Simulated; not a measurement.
**Zn2SeS under strains and displacements**

Level of theory: DFT PBE, scalar-relativistic, plane waves, PAW.

Cutoff 420 eV; k points 8×8×6 on the computed 4-atom cell (Γ-centred); Gaussian smearing, width 0.02 eV; no spin polarisation.

Reference cell:

```xyz
4
Lattice="3.9093 0.0000 0.0000 0.0000 3.9093 0.0000 0.0000 0.0000 5.5221" Properties=species:S:1:pos:R:3 pbc="T T T"
Zn    1.9546    0.0000    4.2137
Zn    0.0000    1.9546    1.3084
Se    0.0000    0.0000    2.7611
S     1.9546    1.9546    0.0000
```

Each variant moves atoms of this cell by the vectors given, if any (Å), and then applies a symmetric strain (tensor components, Cartesian axes). The reference cell isn't relaxed at this level. Energies are per atom at zero smearing, counted from the lowest variant. Pressure is positive in compression.

1. strain (xx yy zz yz xz xy, %) 4.36 -0.62 0.34 2.41 0.32 -0.91; moves: Zn1 (-0.068, 0.001, -0.022); Zn2 (0.022, 0.012, -0.039); Se3 (0.066, 0.003, 0.040); S4 (-0.020, -0.017, 0.021)
2. strain (xx yy zz yz xz xy, %) 0.80 0.80 -2.20 0.00 0.00 0.00; moves: Zn1 (0.000, 0.000, 0.141); Zn2 (0.000, 0.000, -0.141)
3. no strain; moves: S4 (0.025, 0.012, -0.035)
4. strain (xx yy zz yz xz xy, %) 2.06 2.06 8.06 0.00 0.00 0.00; moves: Zn1 (0.000, 0.000, 0.085); Zn2 (0.000, 0.000, -0.085)
5. strain (xx yy zz yz xz xy, %) -2.84 -2.84 -1.34 0.00 0.00 0.00; moves: Zn1 (0.000, 0.000, 0.085); Zn2 (0.000, 0.000, -0.085)
6. no strain; moves: Zn1 (0.000, 0.225, 0.000)
7. strain (xx yy zz yz xz xy, %) -4.48 -4.48 1.52 0.00 0.00 0.00; moves: Zn1 (0.000, 0.000, 0.141); Zn2 (0.000, 0.000, -0.141)

```
result  ΔE (meV/atom) P (GPa) largest force (eV/Å) gap on mesh (eV)
     A          117.1     9.21                  1.74              1.38
     B           23.8     0.03                  0.93              1.24
     C           45.8     2.89                  1.30              1.31
     D           32.1     3.12                  1.41              1.61
     E            0.0     2.27                  0.34              1.60
     F           62.9     8.30                  0.94              1.65
     G           47.7    -4.35                  0.78              0.83
```

Question: Which variant gave which result?

Answer: A is 7, B is 1, C is 2, D is 6, E is 3, F is 5, G is 4.

Time and hardware: 7 timed runs behind this (PBE single point; inputs of 4 atoms) took 13 to 50 s of wall time each (median 17 s), on one thread (processor not recorded). The program was a development build.
